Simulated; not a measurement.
## Ga₂AsP: why energy differences converge before total energies

All numbers below come from an electronic-structure code, DFT r2SCAN, scalar-relativistic, plane waves, PAW.

```
CELL_PARAMETERS angstrom
1.96511 1.13456 6.41726
-1.96511 1.13456 6.41726
0.00000 -2.26911 6.41726
ATOMIC_POSITIONS crystal
Ga 0.99756 0.99756 0.99756
Ga 0.50249 0.50249 0.50249
P 0.62502 0.62502 0.62502
As 0.12493 0.12493 0.12493
```

The Γ-centred k-mesh is 12×12×12 and the occupation rule is Gaussian smearing, 0.02 eV. The spin treatment is unpolarised.

A second cell has all atoms moved and the lattice slightly strained:

```yaml
crystal:
  lattice:
    - [1.98293, 1.27748, 6.49972]
    - [-1.89718, 1.27877, 6.47323]
    - [0.04399, -2.15098, 6.41483]
  atoms:
    - { symbol: Ga, position: [0.99846, 0.95261, 0.02427] }
    - { symbol: Ga, position: [0.51049, 0.54916, 0.43803] }
    - { symbol: P, position: [0.61810, 0.63091, 0.63334] }
    - { symbol: As, position: [0.11737, 0.12875, 0.12552] }
```

It ran on a 8×8×8 mesh, another than the first cell's, which shifts the difference by nearly the same amount at every cutoff. Both were run at several values of the cutoff; energies per atom at zero smearing, errors against the largest value (500 eV), which isn't proved converged itself.

```
cutoff error, first cell (meV) error, second cell (meV)
200 eV                  5654.21                   5654.42
250 eV                   864.18                    872.11
300 eV                    83.88                     83.21
350 eV                     8.02                      7.72
```

Task: At the largest value the second cell lies 133.73 meV/atom above the first. What is the error of that difference at each value, and where does each quantity come within 1 meV/atom?

Result: The error of the difference is the second cell's error less the first's:
| cutoff | difference (meV) | its error (meV) |
| --- | --- | --- |
| 200 eV | 133.93 | 0.20 |
| 250 eV | 141.65 | 7.93 |
| 300 eV | 133.06 | -0.67 |
| 350 eV | 133.43 | -0.30 |

No value below the largest brings the first cell's total energy within 1 meV/atom, while the difference is there from 300 eV on. Most of the error cancels, by a factor of about 117 in the median. A missing short wave mostly misdescribes the region near each nucleus, which both cells share; what doesn't cancel comes largely from the change of volume and bonding.

7 further runs of this set aren't shown, and 1 didn't finish or converge.

Time and hardware: 10 timed runs behind this (r2SCAN single point; inputs of 4 atoms) needed 47 s to 4.2 min of wall time each (median 91 s), on one thread of Intel Xeon at 2.5 GHz (Skylake/Cascade Lake). Launch command: `dft run input.yaml --threads 1 --pin off --max-ram 2560MiB --backend cpu --events-out ev --progress --plain --runs-dir out`. The hosts were shared with other jobs. The program was a development build.
